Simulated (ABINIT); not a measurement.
A run of ABINIT 10.8.3 (patched build) is set up as follows.

run.abi

```
ndtset 7
getwfk -1
scalecart1 3*0.9795861087
scalecart2 3*0.9864848297
scalecart3 3*0.9932883884
scalecart4 3*1.0000000000
scalecart5 3*1.0066227096
scalecart6 3*1.0131594038
scalecart7 3*1.0196128224

pp_dirpath "./"
pseudos "Ca.LDA_PW-JTH.xml, O.LDA_PW-JTH.xml"

acell 3*1.0 Angstrom
rprim
     0.0000000000     2.4035556960     2.4035556960
     2.4035556960     0.0000000000     2.4035556960
     2.4035556960     2.4035556960     0.0000000000
ntypat 2
znucl 20 8
natom 2
typat 1 2
xred
     0.0000000000     0.0000000000     0.0000000000
     0.5000000000     0.5000000000     0.5000000000

ecut 29.0
pawecutdg 51.0

kptopt 1
ngkpt 10 10 10
nshiftk 1
shiftk 0.0 0.0 0.0

ixc 7

nband 12
occopt 3
tsmear 0.00183747

nstep 100
tolvrs 1.0e-9

iomode 3
prtwf 1
prtden 0
prteig 0
prtebands 0
enunit 1
```

Potentials or basis: JTH PAW LDA v2.0.

The run is started by

```sh
$ abinit run.abi > log 2>&1
```

(1) Predict the bulk modulus.

(2) Estimate the equilibrium volume.

Answers

(1) 129 GPa (rough).

(2) 13.04 Å³/atom (rough: see the caveat).

Caveat: pressures at fixed basis lie under the slope of the energies; the minimum lies near or beyond the end of the volumes run.

The LDA equation of state behind this (2 atoms in its input) took 1.9 min of wall time on one thread of Intel Xeon Platinum 8488C (Sapphire Rapids). The host was shared with other jobs, which can slow a run.
